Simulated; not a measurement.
A crystal relaxed with r2SCAN+rVV10 in a PAW code has space group P-3m1 (No. 164) and a = 3.827 Å, c = 6.270 Å.

```csv
atom,site,x,y,z
Mg,1a,0.0000,0.0000,0.0000
Xx,2d,0.3333,0.6667,0.2392
```

The r2SCAN gap is direct at Γ: 5.20 eV. With HSE06 the gap is 5.59 eV and direct, at Γ. The PBE gap is direct at Γ: 4.36 eV. Meshes: r2SCAN 12×12×4, HSE06 6×6×4, PBE 12×12×4. r2SCAN's ε∞ is 3.3 along x and y, 3.0 along z.

Question: Which element is Xx?
A. H
B. I
C. Br
D. F

Answer: C. Xx is Br: a 3-atom cell of MgBr2 started from a crystallographic database. Mg is surrounded by 6 Br at 2.67 Å; Br is surrounded by 3 Mg at 2.67 Å.

Calculated for a static, non-magnetic cell.

Spin-orbit coupling is left out.

The meshes of the hybrids are coarse, so their gaps aren't converged to the digits shown.

Run times: 8 timed runs behind this (inputs of 3 atoms) took 1.4 to 37 s of wall time each (median 11 s), on 2 threads (processor not recorded). The program was a development build.
